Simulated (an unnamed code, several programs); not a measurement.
CaC2 (I4/mmm) from a database of computed structures, relaxed with PBE in the unnamed code (plane waves, PAW): it is tetragonal, I4/mmm (No. 139); conventional cell a = 3.890 Å, c = 6.392 Å, 16.12 Å³ an atom. Ca is surrounded by 10 C at 2.57–2.82 Å; C is surrounded by 1 C at 1.26 Å and 5 Ca at 2.57–2.82 Å. The cell was then scaled with its shape and fractional coordinates held, which makes it stiffer than a relaxed compression. (Simulation; spin polarisation is off.)

```
V (Å³/atom)  E (meV/atom)
     15.149         18.80
     16.116          0.00
     16.599          3.98
     17.083         15.30
```

Problem. Pass a cubic E = c₀ + c₁u + c₂u² + c₃u³, with u = V − 16.237 Å³, through these points.

Solution. c₀ = 0.25, c₁ = +4.181, c₂ = 17.591, c₃ = -1.7713 (meV and Å³).

Problem. Where is the minimum, and what bulk modulus follows?

Solution. dE/du = 0 at u = -0.117, so V₀ = 16.12 Å³. B = V₀ d²E/dV² = 16.12 × (2c₂ + 6c₃u) = 16.12 × 36.422 = 587 meV/Å³, and 1 meV/Å³ is 0.16022 GPa: 94 GPa. A third-order Birch-Murnaghan fit to all five points gives 16.12 Å³ and 93 GPa.

Problem. Predict the energy and the pressure at the withheld volume, 15.632 Å³.

Solution. With u = -0.605: E ≈ 4.55 meV and P = −dE/dV ≈ +3.05 GPa. The run gives 4.50 meV and, from its stress, +3.03 GPa.

Cost: 5 of the runs behind this (PBE single point; inputs of 3 atoms) took 0.96 to 1 s of wall time each (median 1 s), on 2 threads of Arm Neoverse V2. Launch command: `dft run input.yaml --threads 2 --pin off --max-ram 2764MiB --backend cpu --events-out ev --progress --plain --runs-dir out`. The hosts were shared, and the unnamed code was a development build.
